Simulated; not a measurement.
## BeNi: energy along a strain

BeNi, Pm-3m, a = 2.587 Å (as given, not relaxed at this level: 5.4 GPa). The structure is a Materials Project entry; whether it is the stable form wasn't checked. The program: PBE, PAW, 420 eV, Γ-centred 18×18×18 mesh on 2 atoms, Gaussian smearing 0.15 eV; no spin polarisation. Cell vectors (Å): 2.587 0.000 0.000; 0.000 2.587 0.000; 0.000 0.000 2.587. The cell is strained by x per cent times the pattern (0 0 0 1 0 0) in the order xx yy zz yz xz xy (engineering shears), with fractional coordinates held. y is the free energy over the start, V0 = 8.657 Å³/atom. Symmetry makes y even in x.

```tsv
x (%)	y (meV/atom)
-6.00	14.77
-3.00	3.70
0.00	0.00
1.50	0.93
2.25	2.08
3.75	5.78
4.50	8.32
5.25	?
```

Task: Fit y = c2 x² + c4 x⁴ to the other rows, get the stiffness along the pattern, and predict the missing energy.

Result: Least squares on the rows shown. y = 0.4115 x² − 3.408×10⁻⁵ x⁴. The clamped-ion stiffness p·C·p = 2 × 4.115 eV × 160.2 / 8.657 Å³ = 152 GPa, which is C44 in these axes (second derivative at the start, which stands under stress). At x = 5.25 the fit asked for gives 11.32 meV/atom. The run gave 11.32 meV/atom, the same to the digits shown.

Time and hardware: 8 of the runs behind this (PBE single point; inputs of 2 atoms) took 3.7 to 15 s of wall time each (median 14 s), on one thread (processor not recorded). The program was a development build.
